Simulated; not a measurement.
Compressing RbMnF3

These are results of DFT PBE, scalar-relativistic, plane waves, PAW, not measurements. (420 eV cutoff, 6×6×6 k-mesh, Gaussian smearing of 0.02 eV, collinear spin)

Starting point, cell and atoms relaxed:

```xyz
5
Lattice="4.3012 0.0000 0.0000 0.0000 4.3012 0.0000 0.0000 0.0000 4.3012" Properties=species:S:1:pos:R:3 pbc="T T T"
Rb    0.0000    0.0000    0.0000
Mn    2.1506    2.1506    2.1506
F     2.1506    0.0000    2.1506
F     2.1506    2.1506    0.0000
F     0.0000    2.1506    2.1506
```

Cell and atoms are relaxed at each pressure within the symmetry of the start, at zero temperature, so transitions that lower the symmetry aren't seen. The k-mesh given is that at zero pressure and may differ at others. a, b and c are the lengths of the cell vectors above. Gaps are Kohn–Sham gaps over the whole zone.

```
P (GPa) V (Å³/atom) V/V0  a (Å) b (Å) c (Å)
     -1        16.18  1.017  4.325  4.325  4.325
      0        15.91  1.000  4.301  4.301  4.301
      1        15.67  0.985  4.279  4.279  4.279
      4        15.02  0.944  4.219  4.219  4.219
     12        13.82  0.868  4.104  4.104  4.104
     25        12.57  0.790  3.976  3.976  3.976
     50        10.83  0.680  3.783  3.783  3.783
     90         9.18  0.577  3.581  3.581  3.581
```

(1) What bulk modulus and pressure derivative fit these points?

(2) What does pressure do to the gap?

Answers

(1) A third-order Birch–Murnaghan fit gives B0 = 70 GPa and B0' = 3.3.

(2) The gaps are 1.65 eV at -1 GPa, 1.63 eV at 0 GPa, 1.61 eV at 1 GPa, 1.57 eV at 4 GPa, 1.18 eV at 12 GPa, 0.63 eV at 25 GPa, metal at 50 GPa, metal at 90 GPa. It closes between 25 and 50 GPa.

Symmetry holds off the tilts and polar distortions that many cubic perovskites undergo.

Timing: 14 of the runs behind this (inputs of 5 atoms) needed 19 s to 2 min of wall time each (median 24 s), on one thread of Intel Xeon Platinum 8259CL (Skylake/Cascade Lake). Among them: PBE cell relaxation, 65 s. Launch command: `dft run input.yaml --threads 1 --pin off --max-ram 2560MiB --backend cpu --events-out ev --progress --plain --runs-dir out`. The hosts were shared, and the program was a development build.
